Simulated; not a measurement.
## NaH4ClO2 — ¹⁷O NMR of the central transition

Cell: a Materials Project structure (computed, not necessarily an observed phase).

Space group P2_1/c (No. 14); a = 6.4617, b = 10.1851, c = 6.6038 Å, β = 114.80°.

```csv
site,Wyckoff,site symmetry,x,y,z
Na,4e,1,0.0277,0.8318,0.4546
H5,4e,1,0.7760,0.5905,0.2215
H9,4e,1,0.6373,0.7021,0.0645
H13,4e,1,0.3814,0.4763,0.2486
H17,4e,1,0.2533,0.5392,0.3818
Cl,4e,1,0.2950,0.8854,0.2091
O25,4e,1,0.7918,0.6804,0.1729
O29,4e,1,0.2311,0.5089,0.2320
```

One atom of each set is listed.

Computed with an electronic-structure code: DFT, r2SCAN, plane waves and PAW, scalar-relativistic, 500 eV cutoff, Γ-centred 4×3×4 k-points, Fermi–Dirac smearing 0.02 eV.

¹⁷O has I = 5/2 and Q = -25.58 mb (Pyykkö 2018); at 28.2 T its Larmor frequency is ν₀ = 162.8 MHz. Only the quadrupole interaction is simulated: positions count from each site's isotropic chemical shift, and J coupling is left out, as are shift anisotropy and dipolar coupling, which fast spinning averages.

**Question.** What does the ¹⁷O spectrum (fast magic-angle spinning) show for each site?

**Answer.** 

```json
{"site": "O25", "first shell": "2 H at 0.98–0.99 Å, angle 104°; also 2 Na at 2.40–2.50 Å", "C_Q (MHz)": "9.30", "η": "0.77", "P_Q (MHz)": "10.2", "δ_QIS (ppm)": "-23.5", "breadth (kHz)": "8.70"}
{"site": "O29", "first shell": "2 H at 0.99 Å, angle 106°; also 2 Na at 2.39–2.42 Å", "C_Q (MHz)": "8.85", "η": "0.81", "P_Q (MHz)": "9.76", "δ_QIS (ppm)": "-21.6", "breadth (kHz)": "7.95"}
```

δ_QIS = −(ν_Q²/30ν₀²)[I(I+1) − 3/4](1 + η²/3) × 10⁶ ppm with ν_Q = 3|C_Q|/[2I(2I−1)]; it falls as 1/B₀² in ppm, and the breadth as 1/B₀ in kHz.

The largest force is 0.5 eV/Å, so the atoms aren't at the calculated equilibrium and relaxing them would move these values.

Cost: the run behind this (32 atoms in its input) took 2.8 min of wall time on one thread of Arm Neoverse V1. Launch command: `dft run input.yaml --threads 1 --pin off --max-ram 2560MiB --backend cpu --events-out ev --progress --plain --runs-dir out`. The host was shared, so the time is rough. The program was a development build.
